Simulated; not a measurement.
Level of theory: DFT PBE+D3(BJ), scalar-relativistic, plane waves, PAW. All cells share a 420 eV cutoff and Γ-centred k meshes spaced at most about 0.3 Å⁻¹ (about 0.25 or finer for metals, 2π included). No spin polarisation.

Temperature and zero-point effects are left out.

Problem. Order these relaxed structures of TaS2 by energy, lowest first, with the energy over the lowest of them.
A.

Space group Fmm2 (No. 42). a = 3.311 Å, b = 12.070 Å, c = 5.698 Å, α = 90.00°, β = 90.00°, γ = 90.00°
```
atom  site  symmetry       x       y       z
  Ta    4a       mm2  0.5000  0.0000  0.4256
   S    8c       m.. 0.5000  0.1298  0.7592
```

B.

Space group P6/mmm (No. 191). a = 4.426 Å, b = 4.426 Å, c = 2.998 Å, α = 90.00°, β = 90.00°, γ = 120.00°
```csv
atom,site,symmetry,x,y,z
Ta,1a,6/mmm,0.0000,0.0000,0.0000
S,2c,-6m2,0.6667,0.3333,0.0000
```

Solution. A (0 meV/atom), B (964 meV/atom). Counting S atoms around Ta (those within 1.25 times the shortest such distance or 1.15 times the sum of covalent radii): A has Ta 6; B has Ta 6. Origin: A, reached from a cell as deposited in COD; B, invented. The lowest form computed isn't among them: it has space group P6_3/mmc (No. 194), 18.5 Å³/atom, is reached from a Materials Project cell and lies 11 meV/atom below the best shown.

Spin–orbit coupling, which can matter for Ta, is left out. In Fmm2, P6/mmm an odd number of electrons in the primitive cell allows no gap without spin; a larger cell or a magnetic state could open one. A magnetic state wasn't ruled out in cells without spin, among them Fmm2, P6/mmm. Cells relaxed within their symmetry can be saddle points. Some types were kept out of the candidates beforehand, so the set may lack a known form.
